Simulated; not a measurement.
Runs of the program on ScF3. It takes space group Pm-3m (No. 221, cubic). The conventional cell has a = 4.012 Å, b = 4.012 Å, c = 4.012 Å, α = 90.00°, β = 90.00°, γ = 90.00°. Sc (site symmetry m-3m) is surrounded by 6 F at 2.01 Å. F (site symmetry 4/mmm) has 2 Sc at 2.01 Å as nearest neighbours.

```csv
level,U,hubbard projectors,double counting,gap on the mesh (eV),pressure (GPa)
r2SCAN+U,Sc d U = 4 eV,ortho-atomic (the default),fll (the default),(a),4.5
r2SCAN,-,-,-,7.09,(b)
r2SCAN+U,Sc d U = 3 eV,ortho-atomic (the default),fll (the default),7.85,3.7
r2SCAN+U,Sc d U = 6 eV,ortho-atomic (the default),fll (the default),(d),6.2
r2SCAN+U,Sc d U = 5 eV,ortho-atomic (the default),fll (the default),8.42,5.4
r2SCAN+U,Sc d U = 2 eV,ortho-atomic (the default),fll (the default),7.59,2.9
r2SCAN+U,Sc d U = 8 eV,ortho-atomic (the default),fll (the default),8.33,8.0
r2SCAN+U,Sc d U = 1 eV,ortho-atomic (the default),fll (the default),(c),2.1
```

Alike in all rows: task projected density of states; potentials or basis built-in PAW; no spin polarisation; cell as given; k mesh 7 × 7 × 7; cutoff (eV) 500; smearing fermi-dirac 0.05 eV.

Estimate the missing entries.

(a) 8.13; (b) 1.4; (c) 7.33; (d) 8.40.

Caveats: odd divisions of the mesh miss points on the zone boundary, where band edges often lie, so the gap on the mesh can be too wide; the PAW data sets come from PBE, with cores solved anew for the run's functional, which leaves a small shift of forces and pressure; the density of states is complete only up to the lowest level of the last band computed.

A k mesh can miss the band edges.

Time and hardware: 8 timed runs behind this (inputs of 4 atoms) took 5 to 5.8 s of wall time each (median 5.6 s), on 2 threads of Arm Neoverse V2. Launch command: `dft run input.yaml --threads 2 --pin off --max-ram 5632MiB --backend cpu --events-out ev --progress --plain --runs-dir out`. The hosts were shared with other jobs. The program was a development build.
